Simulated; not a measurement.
## Migration of Li in Ti

These are results of an electronic-structure code, DFT PBE, scalar-relativistic, plane waves, PAW, not measurements. (420 eV cutoff, 4×4×4 k-mesh, shifted by half a step, Gaussian smearing of 0.10 eV, no spin polarisation)

In a supercell of 16 host sites, interstitial Li hops to an equivalent place, moving 0.65 Å between the relaxed ends. Climbing-image nudged elastic band at fixed cell with images 0 (start) to 6 (end), the path measured over all atoms, converged to 0.05 eV/Å; the order of the saddle wasn't checked, and the small cell leaves errors of about a tenth of an eV.

Command:

```bash
dft run input.yaml --threads 4 --pin off --max-ram 8192MiB --backend cpu --events-out ev --progress --plain --runs-dir out
```

Input:

```yaml
crystal:
  lattice:
    - [6.511011052, 0.0, 0.0]
    - [0.0, 6.511011052, 0.0]
    - [0.0, 0.0, 6.511011052]
  atoms:
    - { symbol: Ti, position: [-0.0606749201, -0.0665579298, 0.0025516756] }
    - { symbol: Ti, position: [0.531203897, 0.0026477417, 0.0159335519] }
    - { symbol: Ti, position: [0.0150564964, 0.5081413222, -0.0055866587] }
    - { symbol: Ti, position: [-0.0126997298, -0.010483341, 0.4612284662] }
    - { symbol: Ti, position: [0.2439006772, 0.3369492797, 0.3179378902] }
    - { symbol: Ti, position: [0.4953825534, 0.484800015, -0.0054513081] }
    - { symbol: Ti, position: [0.5046238001, 0.0295884656, 0.4548716403] }
    - { symbol: Ti, position: [0.7762302543, 0.2824830022, 0.2638921705] }
    - { symbol: Ti, position: [-0.006415097, 0.5403720057, 0.5616883918] }
    - { symbol: Ti, position: [0.2546174466, 0.7473522583, 0.2655637388] }
    - { symbol: Ti, position: [0.2411872817, 0.2384552641, 0.7282536213] }
    - { symbol: Ti, position: [0.5088879143, 0.4934093915, 0.5558514668] }
    - { symbol: Ti, position: [0.7345526566, 0.7028567314, 0.2643226221] }
    - { symbol: Ti, position: [0.7760890353, 0.2282033927, 0.7474483244] }
    - { symbol: Ti, position: [0.2585866611, 0.7967173749, 0.7459982462] }
    - { symbol: Ti, position: [0.705959246, 0.7772416392, 0.7276647805] }
    - { symbol: Li, position: [0.2002387092, 0.1230359921, 0.0762266101] }
basis:
  ecutwfc: 420
  xc_grid: 2
kpoints:
  mp_grid: { grid: [4, 4, 4], shift: [0.5, 0.5, 0.5] }
hamiltonian:
  xc: pbe
scf:
  occupations: { method: gaussian, width: 0.1 }
output:
  forces: true
neb:
  images: 5
  f_tol: 0.05
  max_iterations: 70
  order_check: false
  final_atoms:
    - { symbol: Ti, position: [-0.031203897, 0.0026477417, 0.0159335519] }
    - { symbol: Ti, position: [0.5606749201, -0.0665579298, 0.0025516756] }
    - { symbol: Ti, position: [0.0046174466, 0.484800015, -0.0054513081] }
    - { symbol: Ti, position: [-0.0046238001, 0.0295884656, 0.4548716403] }
    - { symbol: Ti, position: [0.2560993228, 0.3369492797, 0.3179378902] }
    - { symbol: Ti, position: [0.4849435036, 0.5081413222, -0.0055866587] }
    - { symbol: Ti, position: [0.5126997298, -0.010483341, 0.4612284662] }
    - { symbol: Ti, position: [0.7237697457, 0.2824830022, 0.2638921705] }
    - { symbol: Ti, position: [-0.0088879143, 0.4934093915, 0.5558514668] }
    - { symbol: Ti, position: [0.2453825534, 0.7473522583, 0.2655637388] }
    - { symbol: Ti, position: [0.2588127183, 0.2384552641, 0.7282536213] }
    - { symbol: Ti, position: [0.506415097, 0.5403720057, 0.5616883918] }
    - { symbol: Ti, position: [0.7654473434, 0.7028567314, 0.2643226221] }
    - { symbol: Ti, position: [0.7239109647, 0.2282033927, 0.7474483244] }
    - { symbol: Ti, position: [0.2414133389, 0.7967173749, 0.7459982462] }
    - { symbol: Ti, position: [0.794040754, 0.7772416392, 0.7276647805] }
    - { symbol: Li, position: [0.2997612908, 0.1230359921, 0.0762266101] }
```

Course of the band:

| iteration | largest band force (eV/Å) | climbing image | energies over image 0 (eV) |
| --- | --- | --- | --- |
| 1 | 0.181 | 3 | 0.000 0.025 0.065 0.082 0.065 0.025 0.000 |
| 2 | 0.147 | 3 | 0.000 0.016 0.040 0.050 0.040 0.016 0.000 |
| 3 | 0.057 | 3 | 0.000 0.012 0.029 0.036 0.029 0.012 0.000 |
| 4 | 0.044 | 3 | 0.000 0.011 0.028 0.035 0.028 0.011 0.000 |
| 5 | 0.050 | 3 | 0.000 0.011 0.028 0.033 0.028 0.011 0.000 |

Final band:

```csv
image,path (Å),E − E(0) (eV),Li x (Å),Li y (Å),Li z (Å),force on Li (eV/Å)
0,0.00,0.000,1.304,0.801,0.496,0.00
1,0.24,0.011,1.413,0.797,0.517,0.03
2,0.47,0.028,1.519,0.799,0.530,0.04
3,0.72,0.033,1.628,0.802,0.559,0.03
4,0.97,0.028,1.736,0.799,0.530,0.04
5,1.21,0.011,1.843,0.797,0.517,0.03
6,1.44,0.000,1.952,0.801,0.496,0.00
```

Barrier 0.03 eV. Time: 7.9 min on 4 threads of Intel(R) Xeon(R) Platinum 8375C CPU @ 2.90GHz (Ice Lake), on a shared host, peak memory 3.6 GiB.